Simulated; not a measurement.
# CsH3O2: the cell at several levels of theory

The task here is to estimate one member of a computed series from the others.

Code: an electronic-structure code. PAW datasets, plane waves, zero pressure. The values are computed, spin-unpolarised, and not measurements.

**The system as given**

The symmetry is Amm2 (No. 38, orthorhombic); conventional cell a = 4.250 Å, b = 4.425 Å, c = 8.047 Å, 12.61 Å³ an atom. Near Cs stand 12 H at 3.10–3.19 Å and 12 O at 3.25–3.52 Å; near H stand 1 O at 0.97 Å; near H stand 1 O at 1.02 Å; near O stand 1 H at 0.97 Å; near O stand 2 H at 1.02 Å.

As a file:

```
CELL_PARAMETERS angstrom
4.25023 0.00000 0.00000
0.00000 2.21260 4.02356
0.00000 -2.21260 4.02356
ATOMIC_POSITIONS crystal
Cs 0.00000 0.98533 0.98533
H 0.50000 0.55847 0.55847
H 0.50000 0.07118 0.45270
H 0.50000 0.45270 0.07118
O 0.50000 0.67951 0.67951
O 0.50000 0.33406 0.33406
```

Set-up of the first run:

Contents of input.yaml:

```yaml
crystal:
  lattice:
    - [4.25023165, 0.0, 0.0]
    - [0.0, 2.2126004874, 4.0235603841]
    - [0.0, -2.2126004874, 4.0235603841]
  atoms:
    - { symbol: Cs, position: [0.0, 0.98533106, 0.98533106] }
    - { symbol: H, position: [0.5, 0.55847297, 0.55847297] }
    - { symbol: H, position: [0.5, 0.07117693, 0.45270073] }
    - { symbol: H, position: [0.5, 0.45270073, 0.07117693] }
    - { symbol: O, position: [0.5, 0.67950864, 0.67950864] }
    - { symbol: O, position: [0.5, 0.33406101, 0.33406101] }
kpoints:
  mp_grid: { grid: [6, 6, 6] }
hamiltonian:
  xc: pbe
scf:
  occupations: { method: fermi_dirac, width: 0.02 }
relax:
  f_tol: 0.005
  cell: {}
```

The run is started by

```bash
> dft run input.yaml --threads 4 --pin off --max-ram 5529MiB --backend cpu --events-out ev --progress --plain --runs-dir out
```

Steps of the session up to this table: PBE: cell and atoms; Relaxation with r2SCAN; PBEsol: cell and atoms; Relaxation with LDA.

One of the session's tables, all rows but one given; the rest of the session is left out.

```
 level  a (Å)  b (Å)  c (Å)  volume (Å³/atom)
   PBE      ?      ?      ?                 ?
r2SCAN  4.242  4.455  8.125            12.796
PBEsol  4.262  4.390  7.912            12.336
   LDA  4.116  4.303  7.680            11.335
```

**Question.** Estimate the row for PBE.

The run gave: a (Å): 4.428; b (Å): 4.527; c (Å): 8.234; volume (Å³/atom): 13.753. In the column «a (Å)» it is the highest.

In words: From the start to the first minimum the volume moved by +9.0 %. LDA gives the smallest cell and PBE the largest; they differ by 21.3 % in volume, a mean of 6.7 % in length.

Wall times with 6 atoms in the input: PBEsol relaxation, 26 s; LDA relaxation, 28 s; PBE relaxation, 29 s; r2SCAN relaxation, 40 s. They ran on 4 threads of Arm Neoverse V1. Each time covers all that its run computed. The hosts were shared with other jobs. The program was a development build.
